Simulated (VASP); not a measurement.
# VN (Fm-3m) in VASP: a series of runs, part 2 of 2

VASP 6.6.1.

## (3) Relaxation of cell and atoms, PBEsol

This run uses another cell than the first one, of 8.46 Å³/atom, 0.962 times its volume.

INCAR reads:

```
  PREC = Accurate
  ENCUT = 600
  EDIFF = 1E-7
  ISMEAR = 1
  SIGMA = 0.1
  LREAL = F
  LASPH = T
  NELM = 80
  ALGO = Normal
  ISIF = 3
  LWAVE = F
  LCHARG = F
  GGA = PS
  IBRION = 2
  NSW = 90
  EDIFFG = -0.005
```

KPOINTS reads:

```
regular mesh
0
Gamma
  16 16 16
```

POSCAR reads:

```
VN                                      
1.0
   -0.0000000000      2.0372620889      2.0372620889
    2.0372620889     -0.0000000000      2.0372620889
    2.0372620889      2.0372620889      0.0000000000
  V               N             
     1     1
Direct
     1.0000000000000000    1.0000000000000000    1.0000000000000000
     0.5000000000000000    0.5000000000000000    0.5000000000000000
```

Potentials or basis: VASP PAW PBE potentials, release 64 (V_sv, N).

Launch:

```console
> cat potpaw_PBE.64/V_sv/POTCAR potpaw_PBE.64/N/POTCAR > POTCAR
> mpirun -np 1 vasp_std > vasp.out
```

OUTCAR:

```text
PREC = Accurate
   ENCUT = 600
   EDIFF = 1E-7
   ISMEAR = 1
   LREAL = F
   LASPH = T
   NELM = 80
   ISIF = 3
   GGA = PS
   IBRION = 2
   NSW = 90
   EDIFFG = -0.005

 ion  position               nearest neighbor table
   1  0.000  0.000  0.000-   2 2.04   2 2.04   2 2.04   2 2.04   2 2.04   2 2.04
   2  0.500  0.500  0.500-   1 2.04   1 2.04   1 2.04   1 2.04   1 2.04   1 2.04

  LATTYP: Found a face centered cubic cell.
 ALAT       =     4.0745241778

  Lattice vectors:

 A1 = (   0.0000000000,   2.0372620889,   2.0372620889)
 A2 = (   2.0372620889,   0.0000000000,   2.0372620889)
 A3 = (   2.0372620889,   2.0372620889,   0.0000000000)

Analysis of symmetry for initial positions (statically):
=====================================================================
 Subroutine PRICEL returns:
 Original cell was already a primitive cell.

 Routine SETGRP: Setting up the symmetry group for a
 face centered cubic supercell.

 Subroutine GETGRP returns: Found 48 space group operations
 (whereof 48 operations were pure point group operations)
 out of a pool of 48 trial point group operations.

The static configuration has the point symmetry O_h .

Analysis of symmetry for dynamics (positions and initial velocities):
=====================================================================
 Subroutine PRICEL returns:
 Original cell was already a primitive cell.

 Routine SETGRP: Setting up the symmetry group for a
 face centered cubic supercell.

 Subroutine GETGRP returns: Found 48 space group operations
 (whereof 48 operations were pure point group operations)
 out of a pool of 48 trial point group operations.

The dynamic configuration has the point symmetry O_h .

 Subroutine INISYM returns: Found 48 space group operations
 (whereof 48 operations are pure point group operations),
 and found     1 'primitive' translations

----------------------------------------------------------------------------------------

                                     Primitive cell

  volume of cell :      16.9111

  direct lattice vectors                    reciprocal lattice vectors
     0.000000000  2.037262089  2.037262089    -0.245427431  0.245427431  0.245427431
     2.037262089  0.000000000  2.037262089     0.245427431 -0.245427431  0.245427431
     2.037262089  2.037262089  0.000000000     0.245427431  0.245427431 -0.245427431

  length of vectors
     2.881123676  2.881123676  2.881123676     0.425092779  0.425092779  0.425092779

  position of ions in fractional coordinates (direct lattice)
     0.000000000  0.000000000  0.000000000
     0.500000000  0.500000000  0.500000000

  ion indices of the primitive-cell ions
   primitive index   ion index
                 1           1
                 2           2

----------------------------------------------------------------------------------------

 KPOINTS: regular mesh

Automatic generation of k-mesh.
 Grid dimensions read from file:
 generate k-points for:   16   16   16

 Generating k-lattice:

  Cartesian coordinates                     Fractional coordinates (reciprocal lattice)
    -0.015339214  0.015339214  0.015339214     0.062500000  0.000000000  0.000000000
[... 42 lines left out ...]
   number of dos      NEDOS =    301   number of ions     NIONS =      2
   total plane-waves  NPLWV =  13824
   dimension x,y,z NGX =    24 NGY =   24 NGZ =   24
   dimension x,y,z NGXF=    48 NGYF=   48 NGZF=   48
   ions per type =               1   1
   NGX,Y,Z   is equivalent  to a cutoff of  13.85, 13.85, 13.85 a.u.
   NGXF,Y,Z  is equivalent  to a cutoff of  27.70, 27.70, 27.70 a.u.
 SYSTEM =  unknown system
   PREC   = accura    normal or accurate (medium, high low for compatibility)
   ISTART =      0    job   : 0-new  1-cont  2-samecut
   ICHARG =      2    charge: 1-file 2-atom 10-const
   ISPIN  =      1    spin polarized calculation?
   LNONCOLLINEAR =      F non collinear calculations
   LSORBIT =      F    spin-orbit coupling
   LASPH  =      T    aspherical Exc in radial PAW
   ENCUT  =  600.0 eV  44.10 Ry    6.64 a.u.   5.75  5.75  5.75*2*pi/ulx,y,z
   NELM   =     80;   NELMIN=  2; NELMDL= -5     # of ELM steps
   EDIFF  = 0.1E-06   stopping-criterion for ELM
   LREAL  =      F    real-space projection
   EDIFFG = -.5E-02   stopping-criterion for IOM
   NSW    =     90    number of steps for IOM
   IBRION =      2    ionic relax: 0-MD 1-quasi-New 2-CG
   NFREE  =      1    steps in history (QN), initial steepest desc. (CG)
   ISIF   =      3    stress and relaxation
   ISYM   =      2    0-nonsym 1-usesym 2-fastsym
   POTIM  = 0.5000    time-step for ionic-motion
   TEBEG  =    0.0;   TEEND  =   0.0 temperature during run
   PSTRESS=    0.0 pullay stress
   NELECT =      18.0000    total number of electrons
   NUPDOWN=      -1.0000    fix difference up-down
   EMIN   =  10.00;   EMAX   =-10.00  energy-range for DOS
   EFERMI =   0.00;   METHOD = LEGACY
   ISMEAR =     1;   SIGMA  =   0.10  broadening in eV -4-tet -1-fermi 0-gaus
   EFERMI_NEDOS =   21; number of points for ismear=-14 and -15
   IALGO  =     38    algorithm
   IMIX   =      4    mixing-type and parameters
     AMIX     =   0.40;   BMIX     =  1.00
     AMIX_MAG =   1.60;   BMIX_MAG =  1.00
  volume/ion in A,a.u.               =       8.46        57.06
  Fermi-wavevector in a.u.,A,eV,Ry     =   1.671509  3.158694 38.013901  2.793943
  Thomas-Fermi vector in A             =   2.756819
   LORBIT       =      0    0 simple, 1 ext, 2 COOP (PROOUT), +10 PAW based schemes
   GGA     = PS    functional components
   LHFCALC =     F    Hartree Fock is set to
   AEXX    =    0.0000 exact exchange contribution
   IVDW    =     0    specifies the selected vdW correction
   LEPSILON=     F    determine dielectric tensor
   LRPA    =     F    only Hartree local field effects (RPA)
 conjugate gradient relaxation of ions
 non-spin polarized calculation
 Methfessel and Paxton  Order N= 1 SIGMA  =   0.10
  energy-cutoff  :      600.00
  volume of cell :       16.91
 maximum number of plane-waves:       588
   NGX = 11   NGY = 11   NGZ = 11

 number of electron      18.0000005 magnetization

 Free energy of the ion-electron system (eV)
  ---------------------------------------------------
  ext. energy  EPLUGINS =         0.00000000
  ---------------------------------------------------
  free energy    TOTEN  =       -20.56420066 eV

  energy without entropy =      -20.56416602  energy(sigma->0) =      -20.56418911

 E-fermi :  12.4058     XC(G=0): -14.0082

 val. band max:       12.3708559498   @ k =  -0.3125   0.1875   0.0000
 cond. band min:      12.4121396170   @ k =  -0.4375   0.1875   0.0000
 fundamental gap:      0.0412836672
 Fermi energy:        12.4057726442

 k-point     1 :       0.0000    0.0000    0.0000
  band No.  band energies     occupation
      1     -52.8112      2.00000
      2     -26.5336      2.00000
      3     -26.5336      2.00000
      4     -26.5336      2.00000
      5      -5.8381      2.00000
      6      10.0743      2.00000
      7      10.0743      2.00000
      8      10.0743      2.00000
      9      10.7320      2.00000
     10      10.7320      2.00000
     11      10.7320      2.00000
     12      11.8416      2.00000
     13      11.8416      2.00000
[... 354 lines left out ...]
  band No.  band energies     occupation
      1     -52.8025      2.00000
      2     -26.5877      2.00000
      3     -26.5481      2.00000
      4     -26.5349      2.00000
      5      -5.6140      2.00000
      6       8.7396      2.00000
      7       8.9364      2.00000
      8       9.2579      2.00000
      9      10.8490      2.00000
     10      11.3099      2.00000
     11      11.4191      2.00000
     12      12.4555      0.26231
     13      13.2284     -0.00000

 [... further k-points ...]

------------------------ aborting loop because EDIFF is reached ----------------------------------------

  FORCE on cell =-STRESS in cart. coord.  units (eV):
  Direction    XX          YY          ZZ          XY          YZ          ZX
  --------------------------------------------------------------------------------------
  -------------------------------------------------------------------------------------
  Total        0.0096323      0.0096323      0.0096323      0.0000000      0.0000000      0.0000000
  in kB        0.9125764      0.9125764      0.9125764      0.0000000      0.0000000      0.0000000
  external PRESSURE =       0.9125764 kB  Pullay stress =       0.0000000 kB

 VOLUME and BASIS-vectors are now :
 -----------------------------------------------------------------------------
  energy-cutoff  :      600.00
  volume of cell :       16.91
      direct lattice vectors                 reciprocal lattice vectors
     0.000000000  2.037262089  2.037262089    -0.245427431  0.245427431  0.245427431
     2.037262089  0.000000000  2.037262089     0.245427431 -0.245427431  0.245427431
     2.037262089  2.037262089  0.000000000     0.245427431  0.245427431 -0.245427431

 POSITION                                       TOTAL-FORCE (eV/Angst)
 -----------------------------------------------------------------------------------
      0.00000      0.00000      0.00000        -0.000000     -0.000000      0.000000
      2.03726      2.03726      2.03726         0.000000      0.000000      0.000000
 -----------------------------------------------------------------------------------
    total drift:                                0.000000     -0.000000     -0.000000

  FREE ENERGIE OF THE ION-ELECTRON SYSTEM (eV)
  ---------------------------------------------------
  free  energy   TOTEN  =       -20.5642006595 eV

  energy  without entropy=      -20.5641660187  energy(sigma->0) =      -20.56418911

 reached required accuracy - stopping structural energy minimisation
```

OSZICAR:

```text
N       E                     dE             d eps       ncg     rms          rms(c)
DAV:   1     0.160970668162E+03    0.16097E+03   -0.10947E+04  3770   0.176E+03
DAV:   2    -0.173273731643E+02   -0.17830E+03   -0.17216E+03  4005   0.455E+02
DAV:   3    -0.256131258040E+02   -0.82858E+01   -0.81787E+01  4087   0.101E+02
DAV:   4    -0.257470003519E+02   -0.13387E+00   -0.13253E+00  4285   0.120E+01
DAV:   5    -0.257485902769E+02   -0.15899E-02   -0.15894E-02  4222   0.117E+00    0.323E+01
DAV:   6    -0.215908896081E+02    0.41577E+01   -0.31056E+01  4844   0.745E+01    0.926E+00
DAV:   7    -0.207041918802E+02    0.88670E+00   -0.73204E+00  4451   0.356E+01    0.101E+01
DAV:   8    -0.206157285190E+02    0.88463E-01   -0.96941E-01  4017   0.153E+01    0.237E+00
DAV:   9    -0.205649630683E+02    0.50765E-01   -0.13279E-01  4284   0.575E+00    0.382E-01
DAV:  10    -0.205643980746E+02    0.56499E-03   -0.88614E-03  3950   0.117E+00    0.290E-01
DAV:  11    -0.205641997298E+02    0.19834E-03   -0.50627E-04  3925   0.323E-01    0.396E-02
DAV:  12    -0.205642041182E+02   -0.43883E-05   -0.20256E-05  3840   0.540E-02    0.386E-02
DAV:  13    -0.205642006645E+02    0.34536E-05   -0.11731E-05  3825   0.488E-02    0.292E-03
DAV:  14    -0.205642006595E+02    0.50622E-08   -0.32826E-07  3860   0.579E-03
   1 F= -.20564201E+02 E0= -.20564189E+02  d E =-.205642E+02
```

Run time: 19 s. Hardware: 1 thread of Intel Xeon Platinum 8488C (Sapphire Rapids), shared host; peak memory 0.17 GiB.

Results:

```
Free energy             : -20.5642 eV
Pressure after relaxing : 0.1 GPa
```

Final structure:
```
CELL_PARAMETERS angstrom
0.00000 2.03726 2.03726
2.03726 0.00000 2.03726
2.03726 2.03726 0.00000
ATOMIC_POSITIONS crystal
V 0.00000 0.00000 0.00000
N 0.50000 0.50000 0.50000
```

Caveat: the relaxation stopped at its first step, so nothing moved; the bands computed are all filled at some k points, so no gap is given; the PAW data sets were made with another functional, which shifts forces and pressure a little; the run has no spin polarisation.
